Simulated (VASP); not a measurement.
# Fe (P6_3/mmc) in VASP: further runs

The runs below take Fe through density of states, electric field gradients, with PBE, PBEsol.

All numbers are computed with VASP 6.6.1; they aren't measurements. Logs are shortened: lines on timing, memory, paths and dates and some standing lists are left out, and cuts for length are marked.

## (1) The crystal as given

The structure is hexagonal, space group P6_3/mmc (No. 194). The conventional cell has a = 2.434 Å, b = 2.434 Å, c = 3.842 Å, α = 90.00°, β = 90.00°, γ = 120.00°. Fe (site symmetry -6m2) is surrounded by 12 Fe at 2.38 to 2.43 Å.

This isn't the form of Fe at room conditions, which is bcc.

## (2) Density of states, PBE

POSCAR

```
Fe
1.0
    2.4341575853      0.0000000000      0.0000000000
   -1.2170787927      2.1080423057      0.0000000000
    0.0000000000      0.0000000000      3.8419344700
Fe
2
Direct
    0.3333333333      0.6666666667      0.2500000000
    0.6666666667      0.3333333333      0.7500000000
```

INCAR.step1

```
PREC = Accurate
ENCUT = 520
EDIFF = 1E-6
ISMEAR = -1
SIGMA = 0.08
LREAL = False
LASPH = True
NELM = 100
ALGO = Normal
ISIF = 2
LWAVE = False
LCHARG = True
LMAXMIX = 4
GGA = PE
NBANDS = 15
```

KPOINTS.step1

```
Automatic mesh
0
Gamma
  17 17 10
```

INCAR.step2

```
PREC = Accurate
ENCUT = 520
EDIFF = 1E-6
ISMEAR = -5
SIGMA = 0.08
LREAL = False
LASPH = True
NELM = 100
ALGO = Normal
ISIF = 2
LWAVE = False
LCHARG = False
LMAXMIX = 4
GGA = PE
LORBIT = 11
NEDOS = 1001
ICHARG = 11
```

KPOINTS.step2

```
Automatic mesh
0
Gamma
  26 26 15
```

Potentials or basis: VASP PAW PBE potentials, release 64 (Fe).

Run with:

```sh
$ cat potpaw_PBE.64/Fe/POTCAR > POTCAR
$ cp INCAR.step1 INCAR
$ cp KPOINTS.step1 KPOINTS
$ mpirun -np 1 vasp_std > vasp.out
$ cp INCAR.step2 INCAR
$ cp KPOINTS.step2 KPOINTS
$ mpirun -np 1 vasp_std > vasp.out
```

OUTCAR:

```text
PREC = Accurate
   ENCUT = 520
   EDIFF = 1E-6
   ISMEAR = -5
   LREAL = False
   LASPH = True
   NELM = 100
   ISIF = 2
   GGA = PE
   LORBIT = 11
   ICHARG = 11

 ion  position               nearest neighbor table
   1  0.333  0.667  0.250-   2 2.38   2 2.38   2 2.38   2 2.38   2 2.38   2 2.38
   2  0.667  0.333  0.750-   1 2.38   1 2.38   1 2.38   1 2.38   1 2.38   1 2.38

  LATTYP: Found a hexagonal cell.
 ALAT       =     2.4341575853
 C/A-ratio  =     1.5783425417

  Lattice vectors:

 A1 = (   2.4341575853,   0.0000000000,   0.0000000000)
 A2 = (  -1.2170787927,   2.1080423057,   0.0000000000)
 A3 = (   0.0000000000,   0.0000000000,   3.8419344700)

Analysis of symmetry for initial positions (statically):
=====================================================================
 Subroutine PRICEL returns:
 Original cell was already a primitive cell.

 Routine SETGRP: Setting up the symmetry group for a
 hexagonal supercell.

 Subroutine GETGRP returns: Found 24 space group operations
 (whereof 12 operations were pure point group operations)
 out of a pool of 24 trial point group operations.

The static configuration has the point symmetry D_3d.
 The point group associated with its full space group is D_6h.

Analysis of symmetry for dynamics (positions and initial velocities):
=====================================================================
 Subroutine PRICEL returns:
 Original cell was already a primitive cell.

 Routine SETGRP: Setting up the symmetry group for a
 hexagonal supercell.

 Subroutine GETGRP returns: Found 24 space group operations
 (whereof 12 operations were pure point group operations)
 out of a pool of 24 trial point group operations.

The dynamic configuration has the point symmetry D_3d.
 The point group associated with its full space group is D_6h.

 Subroutine INISYM returns: Found 24 space group operations
 (whereof 12 operations are pure point group operations),
 and found     1 'primitive' translations

----------------------------------------------------------------------------------------

                                     Primitive cell

  volume of cell :      19.7141

  direct lattice vectors                    reciprocal lattice vectors
     2.434157585  0.000000000  0.000000000     0.410819746  0.237186891  0.000000000
    -1.217078793  2.108042306  0.000000000     0.000000000  0.474373781  0.000000000
     0.000000000  0.000000000  3.841934470     0.000000000  0.000000000  0.260285543

  length of vectors
     2.434157585  2.434157585  3.841934470     0.474373781  0.474373781  0.260285543

  position of ions in fractional coordinates (direct lattice)
     0.333333333  0.666666667  0.250000000
     0.666666667  0.333333333  0.750000000

  ion indices of the primitive-cell ions
   primitive index   ion index
                 1           1
                 2           2

----------------------------------------------------------------------------------------

 KPOINTS: Automatic mesh

Automatic generation of k-mesh.
 Grid dimensions read from file:
 generate k-points for:   26   26   15

 Generating k-lattice:

  Cartesian coordinates                     Fractional coordinates (reciprocal lattice)
     0.015800759  0.009122573  0.000000000     0.038461538 -0.000000000  0.000000000
     0.000000000  0.018245145  0.000000000     0.000000000  0.038461538  0.000000000
     0.000000000  0.000000000  0.017352370     0.000000000  0.000000000  0.066666667

  Length of vectors
     0.018245145  0.018245145  0.017352370

  Shift w.r.t. Gamma in fractional coordinates (k-lattice)
     0.000000000  0.000000000  0.000000000

 TETIRR: Found   9997 inequivalent tetrahedra from    60840

 Subroutine IBZKPT returns following result:
 ===========================================

 Found    560 irreducible k-points:

 Following reciprocal coordinates:
            Coordinates               Weight
  0.000000  0.000000  0.000000      1.000000
  0.038462  0.000000  0.000000      6.000000
  0.076923  0.000000  0.000000      6.000000
  0.115385 -0.000000  0.000000      6.000000
  0.153846  0.000000  0.000000      6.000000
  0.192308  0.000000  0.000000      6.000000
[... 16 lines left out ...]
  0.346154  0.038462  0.000000     12.000000
  0.384615  0.038462  0.000000     12.000000
 [... further k-points ...]
   k-points           NKPTS =    560   k-points in BZ     NKDIM =    560   number of bands    NBANDS=     12
   number of dos      NEDOS =   1001   number of ions     NIONS =      2
   total plane-waves  NPLWV =   9720
   dimension x,y,z NGX =    18 NGY =   18 NGZ =   30
   dimension x,y,z NGXF=    36 NGYF=   36 NGZF=   60
   ions per type =               2
   NGX,Y,Z   is equivalent  to a cutoff of  12.29, 12.29, 12.98 a.u.
   NGXF,Y,Z  is equivalent  to a cutoff of  24.59, 24.59, 25.96 a.u.
 SYSTEM =  unknown system
   PREC   = accura    normal or accurate (medium, high low for compatibility)
   ISTART =      0    job   : 0-new  1-cont  2-samecut
   ICHARG =     11    charge: 1-file 2-atom 10-const
   ISPIN  =      1    spin polarized calculation?
   LNONCOLLINEAR =      F non collinear calculations
   LSORBIT =      F    spin-orbit coupling
   LASPH  =      T    aspherical Exc in radial PAW
   ENCUT  =  520.0 eV  38.22 Ry    6.18 a.u.   4.53  4.53  7.14*2*pi/ulx,y,z
   NELM   =    100;   NELMIN=  2; NELMDL=  0     # of ELM steps
   EDIFF  = 0.1E-05   stopping-criterion for ELM
   LREAL  =      F    real-space projection
   EDIFFG = 0.1E-04   stopping-criterion for IOM
   NSW    =      0    number of steps for IOM
   IBRION =     -1    ionic relax: 0-MD 1-quasi-New 2-CG
   NFREE  =      0    steps in history (QN), initial steepest desc. (CG)
   ISIF   =      2    stress and relaxation
   ISYM   =      2    0-nonsym 1-usesym 2-fastsym
   POTIM  = 0.5000    time-step for ionic-motion
   TEBEG  =    0.0;   TEEND  =   0.0 temperature during run
   PSTRESS=    0.0 pullay stress
   NELECT =      16.0000    total number of electrons
   NUPDOWN=      -1.0000    fix difference up-down
   EMIN   =  10.00;   EMAX   =-10.00  energy-range for DOS
   EFERMI =   0.00;   METHOD = LEGACY
   ISMEAR =    -5;   SIGMA  =   0.08  broadening in eV -4-tet -1-fermi 0-gaus
   EFERMI_NEDOS =   21; number of points for ismear=-14 and -15
   IALGO  =     38    algorithm
   IMIX   =      4    mixing-type and parameters
     AMIX     =   0.40;   BMIX     =  1.00
     AMIX_MAG =   1.60;   BMIX_MAG =  1.00
  volume/ion in A,a.u.               =       9.86        66.52
  Fermi-wavevector in a.u.,A,eV,Ry     =   1.527058  2.885721 31.727505  2.331906
  Thomas-Fermi vector in A             =   2.635006
   LORBIT       =     11    0 simple, 1 ext, 2 COOP (PROOUT), +10 PAW based schemes
   GGA     = PE    functional components
   LHFCALC =     F    Hartree Fock is set to
   AEXX    =    0.0000 exact exchange contribution
   IVDW    =     0    specifies the selected vdW correction
   LEPSILON=     F    determine dielectric tensor
   LRPA    =     F    only Hartree local field effects (RPA)
 non-spin polarized calculation
 Fermi weights with tetrahedron method with Bloechl corrections
  energy-cutoff  :      520.00
  volume of cell :       19.71
 maximum number of plane-waves:       548

 number of electron      16.0000009 magnetization

 Free energy of the ion-electron system (eV)
  ---------------------------------------------------
  ext. energy  EPLUGINS =         0.00000000
  ---------------------------------------------------
  free energy    TOTEN  =       -16.28945574 eV

  energy without entropy =      -16.28945574  energy(sigma->0) =      -16.28945574

 E-fermi :   7.2931     XC(G=0): -13.9873

 val. band max:        7.3432170065   @ k =   0.4231   0.0385   0.3333
 cond. band min:       7.2790377231   @ k =   0.3846   0.0000   0.3333
 fundamental gap:     -0.0641792834
 Fermi energy:         7.2931010195

 k-point     1 :       0.0000    0.0000    0.0000
  band No.  band energies     occupation
      1      -1.8175      2.00000
      2       2.1594      2.00000
      3       5.5579      2.00000
      4       5.5579      2.00000
      5       5.7070      2.00000
      6       6.0509      2.00000
      7       6.0509      2.00000
      8       6.3994      2.00000
      9       6.3994      2.00000
     10       7.8680     -0.87285
     11       8.0379      0.00000
     12       8.0379      0.00000

 k-point     2 :       0.0385    0.0000    0.0000
  band No.  band energies     occupation
      1      -1.7608      2.00000
      2       2.1969      2.00000
      3       5.4546      2.00000
      4       5.5904      2.00000
      5       5.7974      2.00000
      6       6.0336      2.00000
      7       6.0793      2.00000
      8       6.3643      2.00000
      9       6.3764      2.00000
     10       7.2898      1.53663
     11       8.0493      0.00000
     12       8.6828      0.00000

 k-point     3 :       0.0769    0.0000    0.0000
  band No.  band energies     occupation
      1      -1.5921      2.00000
      2       2.3058      2.00000
      3       5.2836      2.00000
      4       5.6869      2.00000
      5       5.9209      2.00000
      6       5.9979      2.00000
      7       6.1636      2.00000
      8       6.2079      2.00000
      9       6.3107      2.00000
     10       6.7698      2.00000
     11       8.0809      0.00000
     12       9.4541      0.00000
[... 286 lines left out ...]
 k-point    23 :       0.3462    0.0385    0.0000
  band No.  band energies     occupation
      1       1.9536      2.00000
      2       2.9444      2.00000
      3       3.3188      2.00000
      4       4.6326      2.00000
      5       5.3721      2.00000
      6       5.8467      2.00000
      7       5.9242      2.00000
      8       7.7014      0.00000
      9       7.7777      0.00000
     10       8.2782      0.00000
     11       8.3833      0.00000
     12      15.5053      0.00000

 k-point    24 :       0.3846    0.0385    0.0000
  band No.  band energies     occupation
      1       2.2860      2.00000
      2       2.8383      2.00000
      3       3.1392      2.00000
      4       4.8091      2.00000
      5       5.3011      2.00000
      6       5.7772      2.00000
      7       6.0463      2.00000
      8       7.9169      0.00000
      9       8.0487      0.00000
     10       8.4000      0.00000
     11       8.8217      0.00000
     12      14.4159      0.00000

 [... further k-points ...]

------------------------ aborting loop because EDIFF is reached ----------------------------------------

  FORCE on cell =-STRESS in cart. coord.  units (eV):
  Direction    XX          YY          ZZ          XY          YZ          ZX
  --------------------------------------------------------------------------------------
  -------------------------------------------------------------------------------------
  Total        0.8972253      0.8972253      1.0026456     -0.0000000     -0.0000000      0.0000000
  in kB       72.9178926     72.9178926     81.4854463     -0.0000000     -0.0000000      0.0000000
  external PRESSURE =      75.7737439 kB  Pullay stress =       0.0000000 kB

 VOLUME and BASIS-vectors are now :
 -----------------------------------------------------------------------------
  energy-cutoff  :      520.00
  volume of cell :       19.71
      direct lattice vectors                 reciprocal lattice vectors
     2.434157585  0.000000000  0.000000000     0.410819746  0.237186891  0.000000000
    -1.217078793  2.108042306  0.000000000     0.000000000  0.474373781  0.000000000
     0.000000000  0.000000000  3.841934470     0.000000000  0.000000000  0.260285543

 POSITION                                       TOTAL-FORCE (eV/Angst)
 -----------------------------------------------------------------------------------
     -0.00000      1.40536      0.96048         0.000000     -0.000000      0.000000
      1.21708      0.70268      2.88145        -0.000000      0.000000      0.000000
 -----------------------------------------------------------------------------------
    total drift:                                0.000000     -0.000000     -0.000000

  FREE ENERGIE OF THE ION-ELECTRON SYSTEM (eV)
  ---------------------------------------------------
  free  energy   TOTEN  =       -16.2894557390 eV

  energy  without entropy=      -16.2894557390  energy(sigma->0) =      -16.28945574

 total charge

# of ion       s       p       d       tot
------------------------------------------
    1        0.553   0.674   6.371   7.599
    2        0.553   0.674   6.371   7.599
--------------------------------------------------
tot          1.107   1.348  12.743  15.197
```

It took 55 s on 1 thread of AMD EPYC 9R45 (Zen 5), shared host; peak memory 0.22 GiB.

Results:

| Property | Result |
| --- | --- |
| Valence electrons inside the program's atomic spheres | Fe 7.60 |

States per cell in windows of 0.5 eV (zero at the Fermi level; states under -8 eV left out):
```csv
from (eV),total,Fe1_d,Fe2_d,Fe1_p,Fe2_p,Fe1_s,Fe2_s
-8.0,0.07,0.00,0.00,0.00,0.00,0.03,0.03
-7.5,0.10,0.00,0.00,0.01,0.01,0.04,0.04
-7.0,0.12,0.00,0.00,0.01,0.01,0.04,0.04
-6.5,0.15,0.01,0.01,0.01,0.01,0.04,0.04
-6.0,0.21,0.02,0.02,0.02,0.02,0.05,0.05
-5.5,0.51,0.12,0.12,0.03,0.03,0.08,0.08
-5.0,1.06,0.35,0.35,0.05,0.05,0.10,0.10
-4.5,1.42,0.54,0.54,0.06,0.06,0.06,0.06
-4.0,1.10,0.43,0.43,0.06,0.06,0.02,0.02
-3.5,1.42,0.59,0.59,0.07,0.07,0.01,0.01
-3.0,1.33,0.55,0.55,0.07,0.07,0.01,0.01
-2.5,1.61,0.71,0.71,0.06,0.06,0.01,0.01
-2.0,1.96,0.88,0.88,0.06,0.06,0.01,0.01
-1.5,2.22,0.98,0.98,0.08,0.08,0.01,0.01
-1.0,1.42,0.63,0.63,0.05,0.05,0.01,0.01
-0.5,1.19,0.55,0.55,0.03,0.03,0.00,0.00
0.0,1.35,0.64,0.64,0.02,0.02,0.00,0.00
0.5,3.05,1.48,1.48,0.02,0.02,0.01,0.01
1.0,0.85,0.39,0.39,0.02,0.02,0.01,0.01
1.5,0.32,0.11,0.11,0.03,0.03,0.01,0.01
2.0,0.30,0.10,0.10,0.03,0.03,0.01,0.01
2.5,0.28,0.08,0.08,0.04,0.04,0.01,0.01
3.0,0.27,0.07,0.07,0.04,0.04,0.01,0.01
3.5,0.23,0.06,0.06,0.04,0.04,0.01,0.01
4.0,0.21,0.05,0.05,0.04,0.04,0.01,0.01
4.5,0.21,0.05,0.05,0.04,0.04,0.01,0.01
5.0,0.22,0.05,0.05,0.05,0.05,0.01,0.01
5.5,0.22,0.05,0.05,0.05,0.05,0.01,0.01
6.0,0.17,0.04,0.04,0.04,0.04,0.01,0.01
6.5,0.16,0.03,0.03,0.04,0.04,0.01,0.01
7.0,0.11,0.02,0.02,0.03,0.03,0.00,0.00
7.5,0.07,0.01,0.01,0.02,0.02,0.00,0.00
```

Caveat: the run has no spin polarisation; tetrahedron occupations give inexact forces and stress in metals. Spin polarisation is off, so any magnetic state and its effect on volume and gap are missing.

(Part 1 of 2 ends here.)
